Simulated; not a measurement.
# CaF2 (Fluorite) (Fm-3m): notebook, part 2 of 2

The steps go on from the part before.

**5. Band structure, r2SCAN**

input.yaml reads:

```yaml
crystal:
  lattice:
    - [0.0, 2.731, 2.731]
    - [2.731, 0.0, 2.731]
    - [2.731, 2.731, 0.0]
  atoms:
    - { symbol: Ca, position: [0.0, 0.0, 0.0] }
    - { symbol: F, position: [0.75, 0.75, 0.75] }
    - { symbol: F, position: [0.25, 0.25, 0.25] }
hamiltonian:
  xc: r2scan
  pseudopotentials: { kind: paw }
kpoints:
  mp_grid: { grid: [8, 8, 8] }
  band_path:
    path:
      - [[0.0, 0.0, 0.0], [0.5, 0.0, 0.5], [0.5, 0.25, 0.75], [0.375, 0.375, 0.75], [0.0, 0.0, 0.0], [0.5, 0.5, 0.5], [0.625, 0.25, 0.625], [0.5, 0.25, 0.75], [0.5, 0.5, 0.5], [0.375, 0.375, 0.75]]
      - [[0.625, 0.25, 0.625], [0.5, 0.0, 0.5]]
    npoints: 14
scf:
  occupations: { method: fermi_dirac, width: 0.05 }
  n_extra_bands: 7
output:
  forces: true
  stress: true
  eigenvalues: true
  fatbands: false
```

Potentials or basis: built-in PAW.

Run with:

```sh
$ dft run input.yaml --threads 2 --pin off --max-ram 5632MiB --backend cpu --events-out ev --progress --plain --runs-dir out
```

The program printed:

```text
Warning: RAYON_NUM_THREADS=2 ignored (pool sized by the plan → 2); use --threads N
scf.n_extra_bands = 7 over 12 filled bands (N_el = 24.0): the run solves 19 bands
Engine: dft, aarch64-unknown-linux-gnu
Pseudopotentials: kind: paw
Pseudopotential: Ca, paw, valence charge 10, recommended cutoff 500 eV (meta_gga), Ca.paw
Pseudopotential: F, paw, valence charge 7, recommended cutoff 500 eV (meta_gga), F.paw
Functional definition: r2SCAN
  parameter k0 = 0.174
  parameter k1 = 0.065
  parameter a1 = 4.9479
  exchange = r2scan_x(k0 = k0, k1 = k1, a1 = a1)
  correlation = r2scan_c
Crystal: 3 atoms, lattice volume = 40.738 Å³
Basis set: ecut = 500 eV, 1037 PW (Γ), exchange–correlation on 120×120×120 points (64 copies of the dense FFT grid, shifted against one another)
Bands: 19, of which v1, the nominal top of the filled ones, is band 12 counted from 1 (11 counted from 0)
Symmetry: 48 space group operations
Space group: Fm-3m (ITA 225), of the structure as read, at distance tolerance 3.4e-5 Å
k-points: 29 of 512
Non-local potential: Ca, projectors of the file, l = 0: 3, l = 1: 2, l = 2: 2
Non-local potential: F, projectors of the file, l = 0: 2, l = 1: 2, l = 2: 1
PAW form: soft (Blöchl's): semilocal exchange-correlation on the pseudo side does not see the compensation charge
PAW frozen core: Ca, regenerated for the run's functional (the file was generated under x = pbe(κ = 0.804, μ = 0.2195149727645171), c = pbe(β = 0.06672455060314922))
PAW frozen core: F, regenerated for the run's functional (the file was generated under x = pbe(κ = 0.804, μ = 0.2195149727645171), c = pbe(β = 0.06672455060314922))
PAW one-centre angular grid: Ca, 302 points (default); XC on 160 Gauss nodes
PAW one-centre angular grid: F, 302 points (default); XC on 160 Gauss nodes
Initial density: superposition of atomic densities (neutral atoms: chi_scale 0, normalization atom), corrected by the library's trained network
Initial wavefunctions: pseudopotential atomic-orbital guess
Functional: x = r2scan, c = r2scan; τ floored in thin density (d = 2e-4 eV/Å³)
SCF iter   1: F=—  HF=-3448.048438 eV  |F-HF|=—  |Δ(HF+E_count)|=         —  Δρ=1.06e-2  dr2=4.40e-2  dr2_τ=7.04e-2  ethr=1.77e-3  ⟨swp⟩=7.3  Hψ=3489  notcnv=0
preconditioner: auto → none  [insulator: Δε(μ)=8.241 eV  Ē_g=21.145 eV  σ=0.050 eV  W_gap=1.00  n_scr=14 (ndim 8)  ℏωp=27.3 eV  f_vac=0.116  D(μ)=0.00/eV (n_scr^D=0)  ε∞_Penn≈2.7]
SCF iter   2: F=—  HF=-3448.119752 eV  |F-HF|=—  |Δ(HF+E_count)|=   7.13e-2  Δρ=6.96e-3  dr2=6.96e-3  dr2_τ=1.84e-3  ethr=1.83e-4  ⟨swp⟩=2.4  Hψ=1300  notcnv=0  defer=34
SCF iter   3: F=—  HF=-3448.117968 eV  |F-HF|=—  |Δ(HF+E_count)|=   1.78e-3  Δρ=1.90e-3  dr2=4.92e-4  dr2_τ=1.19e-4  ethr=2.90e-5  ⟨swp⟩=2.2  Hψ=953  notcnv=0  defer=34
SCF iter   4: F=—  HF=-3448.117927 eV  |F-HF|=—  |Δ(HF+E_count)|=   4.03e-5  Δρ=3.49e-4  dr2=1.80e-5  dr2_τ=6.39e-6  ethr=2.05e-6  ⟨swp⟩=1.2  Hψ=562  notcnv=0  defer=34
SCF iter   5: F=—  HF=-3448.117930 eV  |F-HF|=—  |Δ(HF+E_count)|=   2.81e-6  Δρ=2.78e-5  dr2=9.48e-8  dr2_τ=2.94e-8  ethr=7.52e-8  ⟨swp⟩=2.1  Hψ=644  notcnv=0  defer=34
SCF iter   6: F=-3448.117930 eV  HF=-3448.117930 eV  |F-HF|=4.15e-9  |Δ(HF+E_count)|=   1.07e-7  Δρ=4.20e-6  dr2=5.01e-9  dr2_τ=1.05e-9  ethr=3.95e-10  ⟨swp⟩=7.2  Hψ=2419  notcnv=0
SCF 1 converged in 6 iterations: F = -3448.117930 eV  dr2 = 5.01e-9
NSCF: frozen V_eff on 142 k-points
SCF converged after 6 iterations
Free energy (F): -3448.117930 eV
Harris-Foulkes:  -3448.117930 eV  (|F-HF|=4.15e-9)
Internal energy: -3448.117930 eV  (E = F + TS)
E sigma→0 (E₀):  -3448.117930 eV
Fermi energy:    6.795000 eV
--- Per-component energies (eV) ---
  E_band       = -209.397550
  E_kinetic    = 696.626116
  E_local      = -1790.447381  (includes V_loc(G=0)·N_el)
  E_nonlocal   = 208.344292
  E_hartree    = 638.310400
  E_xc         = -297.386929
  E_vxc        = -429.371038  (∫ρ·V_xc dr)
  E_paw        = -1269.892706  (= ΣΔE_a)
  E_vpaw       = -200.105919  (= ΣTr[D̂ρ^β])
  E_aug_tail   = 0.002090  (compensation charges beyond the density's cutoff)
  E_vtau       = 28.933303  (kinetic-family band-sum trace: ∫τ·v_τ [+ j·A + Jᵃ·Aᵃ] dr)
  E_ewald      = -1633.390363
  E_core_change = -0.283448  (= ΣΔE_core)
  E_smearing   = -0.000000  (= −TS)
  E_closure    = 0.000000  (closes the sum)
  Σ components = -3448.117930   (vs F -3448.117930, Δ=0.00e0)
--- Forces (eV/Å), atoms counted from 1 ---
  atom   1  Ca    -0.00000000    -0.00000000     0.00000000
  atom   2  F     -0.00000000    -0.00000000    -0.00000000
  atom   3  F      0.00000000     0.00000000    -0.00000000
  max |Σ_I F_I| component: 6.94e-18 eV/Å
--- Stress (GPa, compression-positive) ---
       -1.093025      -0.000000       0.000000
       -0.000000      -1.093025      -0.000000
        0.000000       0.000000      -1.093025
  P = ⅓ Tr σ = -1.0930 GPa (-10.930 kbar)
--- Band table (eV; the first three rows and the last of 29) ---
  k-point 0: bands = ["-34.5014", "-18.3153", "-17.5687", "-14.5617", "-14.5617", "-14.5617", "0.6510", "0.6510", "0.6510", "2.4873", "2.4873", "2.4873", "10.7026", "12.7380", "12.7380", "14.9100", "14.9100", "14.9100", "20.5965"]
  k-point 1: bands = ["-34.4966", "-18.3425", "-17.6060", "-14.5678", "-14.5678", "-14.5077", "0.7208", "0.7208", "0.7760", "2.3135", "2.4172", "2.4172", "11.0973", "12.7662", "12.7662", "14.7587", "14.8697", "14.8697", "19.8662"]
  k-point 2: bands = ["-34.4848", "-18.3837", "-17.7250", "-14.5824", "-14.5824", "-14.3699", "0.9044", "0.9044", "1.0715", "1.9450", "2.2373", "2.2373", "11.9976", "12.8339", "12.8339", "14.5062", "14.7723", "14.7723", "18.5968"]
  k-point 28: bands = ["-34.4572", "-18.2441", "-18.2441", "-14.6669", "-14.2951", "-14.2951", "0.5048", "0.6158", "1.7058", "1.7058", "2.4801", "2.6528", "11.8289", "13.3019", "13.6062", "13.6062", "14.5672", "17.7866", "19.4250"]
```

Run time: 3.4 s. Hardware: 2 threads of Arm Neoverse V2, shared host; peak memory 0.4 GiB.

What came out:

```
Free energy             : -3448.1179 eV
Pressure                : -1.1 GPa
Band gap on the k mesh  : 7.96 eV, indirect (least direct gap 8.22 eV)
Band gap along the path : 7.96 eV, indirect (least direct gap 8.22 eV)
```

Levels at the corners of the path, in eV from the valence-band top:
```tsv
point	band 10	band 11	band 12	band 13	band 14	band 15
Γ	-0.26	-0.26	-0.26	7.96	9.99	9.99
X	-0.35	-0.35	0.00	8.75	10.45	10.91
W	-1.04	-0.27	-0.09	9.08	10.56	10.86
K	-0.63	-0.44	-0.10	9.02	10.62	10.63
Γ	-0.26	-0.26	-0.26	7.96	9.99	9.99
L	-1.24	-0.84	-0.84	10.18	10.18	10.67
U	-0.63	-0.44	-0.10	9.02	10.62	10.63
W	-1.04	-0.27	-0.09	9.08	10.56	10.86
L	-1.24	-0.84	-0.84	10.18	10.18	10.67
K	-0.63	-0.44	-0.10	9.02	10.62	10.63
U	-0.63	-0.44	-0.10	9.02	10.62	10.63
X	-0.35	-0.35	0.00	8.75	10.45	10.91
```

Caveat: the PAW data sets come from PBE, with cores solved anew for the run's functional, which leaves a small shift of forces and pressure.

**6. Band structure, HSEsol**

Edit input.yaml of step 5 so:

```diff
@@ -10,6 +10,9 @@
 hamiltonian:
-  xc: r2scan
+  xc:
+    exchange: hjs_pbesol
+    correlation: pbesol
+    exx: { coeff: 0.25, omega: 0.207 }
   pseudopotentials: { kind: paw }
 kpoints:
-  mp_grid: { grid: [8, 8, 8] }
+  mp_grid: { grid: [4, 4, 4] }
   band_path:
@@ -18,3 +21,3 @@
       - [[0.625, 0.25, 0.625], [0.5, 0.0, 0.5]]
-    npoints: 14
+    npoints: 4
 scf:
```

Potentials or basis: built-in PAW.

Run with:

```sh
$ dft run input.yaml --threads 2 --pin off --max-ram 5632MiB --backend cpu --events-out ev --progress --plain --runs-dir out
```

Run time: 64 s. Hardware: 2 threads of Arm Neoverse V1, shared host; peak memory 0.5 GiB.

Results (log left out):

```yaml
Free_energy: -3413.1261 eV
Pressure: -2.9 GPa
Band_gap_on_the_k_mesh: 9.23 eV, indirect (least direct gap 9.49 eV)
Band_gap_along_the_path: 9.23 eV, indirect (least direct gap 9.49 eV)
```

Levels at the corners of the path, in eV from the valence-band top:
| point | band 10 | band 11 | band 12 | band 13 | band 14 | band 15 |
| --- | --- | --- | --- | --- | --- | --- |
| Γ | -0.27 | -0.27 | -0.27 | 9.23 | 11.76 | 11.76 |
| X | -0.37 | -0.37 | 0.00 | 10.37 | 12.14 | 12.85 |
| W | -1.10 | -0.28 | -0.10 | 10.73 | 12.43 | 12.57 |
| K | -0.66 | -0.46 | -0.10 | 10.66 | 12.33 | 12.51 |
| Γ | -0.27 | -0.27 | -0.27 | 9.23 | 11.76 | 11.76 |
| L | -1.30 | -0.89 | -0.89 | 11.99 | 11.99 | 12.36 |
| U | -0.66 | -0.46 | -0.10 | 10.66 | 12.33 | 12.51 |
| W | -1.10 | -0.28 | -0.10 | 10.73 | 12.43 | 12.57 |
| L | -1.30 | -0.89 | -0.89 | 11.99 | 11.99 | 12.36 |
| K | -0.66 | -0.46 | -0.10 | 10.66 | 12.33 | 12.51 |
| U | -0.66 | -0.46 | -0.10 | 10.66 | 12.33 | 12.51 |
| X | -0.37 | -0.37 | 0.00 | 10.37 | 12.14 | 12.85 |

Caveat: the k mesh is coarse (spacing up to 0.50 Å⁻¹), so the values aren't converged, least of all with exact exchange; the PAW data sets come from PBE, with cores solved anew for the run's functional, which leaves a small shift of forces and pressure; the thresholds are loose for stress.

**7. Band structure, r2SCAN0**

Edit input.yaml of step 6 so:

```diff
@@ -10,6 +10,3 @@
 hamiltonian:
-  xc:
-    exchange: hjs_pbesol
-    correlation: pbesol
-    exx: { coeff: 0.25, omega: 0.207 }
+  xc: r2scan0
   pseudopotentials: { kind: paw }
```

Run with:

```sh
$ dft run input.yaml --threads 2 --pin off --max-ram 5632MiB --backend cpu --events-out ev --progress --plain --runs-dir out
```

Wall time 74 s (2 threads of Arm Neoverse V1, shared host); peak memory 0.63 GiB.

It converged, with:

* Free energy: -3447.1336 eV
* Pressure: -2.0 GPa
* Band gap on the k mesh: 10.52 eV, indirect (least direct gap 10.79 eV)
* Band gap along the path: 10.52 eV, indirect (least direct gap 10.79 eV)

Levels at the corners of the path, in eV from the valence-band top:
```tsv
point	band 8	band 9	band 10	band 11	band 12	band 13	band 14	band 15	band 16	band 17
Γ	-2.20	-2.20	-0.27	-0.27	-0.27	10.52	13.17	13.17	15.55	15.55
X	-1.75	-1.75	-0.36	-0.36	0.00	11.63	13.65	14.25	15.18	15.18
W	-2.22	-1.10	-1.10	-0.27	-0.10	11.99	13.82	14.07	14.07	15.21
K	-1.82	-1.59	-0.65	-0.46	-0.10	11.92	13.83	13.90	14.53	15.18
Γ	-2.20	-2.20	-0.27	-0.27	-0.27	10.52	13.17	13.17	15.55	15.55
L	-1.56	-1.34	-1.29	-0.89	-0.89	13.38	13.38	13.86	13.86	15.25
U	-1.82	-1.59	-0.65	-0.46	-0.10	11.92	13.83	13.90	14.53	15.18
W	-2.22	-1.10	-1.10	-0.27	-0.10	11.99	13.82	14.07	14.07	15.21
L	-1.56	-1.34	-1.29	-0.89	-0.89	13.38	13.38	13.86	13.86	15.25
K	-1.82	-1.59	-0.65	-0.46	-0.10	11.92	13.83	13.90	14.53	15.18
U	-1.82	-1.59	-0.65	-0.46	-0.10	11.92	13.83	13.90	14.53	15.18
X	-1.75	-1.75	-0.36	-0.36	0.00	11.63	13.65	14.25	15.18	15.18
```

Caveat: the k mesh is coarse (spacing up to 0.50 Å⁻¹), so the values aren't converged, least of all with exact exchange; the PAW data sets come from PBE, with cores solved anew for the run's functional, which leaves a small shift of forces and pressure; the thresholds are loose for stress.

**8. Summary**

| level | k mesh | cutoff (eV) | points for each segment of the path | mesh quality | gap on the mesh (eV) | pressure (GPa) |
| --- | --- | --- | --- | --- | --- | --- |
| RPBE | 8 × 8 × 8 | 420 | 14 | not flagged | 7.64 | 6.4 |
| revPBE | 8 × 8 × 8 | 420 | 14 | not flagged | 7.59 | 5.4 |
| BLYP | 8 × 8 × 8 | 420 | 14 | not flagged | 7.40 | 4.0 |
| r2SCAN | 8 × 8 × 8 | 500 | 14 | not flagged | 7.96 | -1.1 |
| HSEsol | 4 × 4 × 4 | 420 | 4 | coarse | 9.23 | -2.9 |
| r2SCAN0 | 4 × 4 × 4 | 500 | 4 | coarse | 10.52 | -2.0 |

Alike in all rows: task band structure; potentials or basis built-in PAW; no spin polarisation; cell as given; smearing fermi-dirac 0.05 eV.

Caveats: some runs use coarse meshes; the PAW data sets come from PBE, with cores solved anew for the run's functional, which leaves a small shift of forces and pressure; the thresholds are loose for stress (some runs).

Total energies depend on the potentials used, so only differences within one code and one set of settings carry meaning.
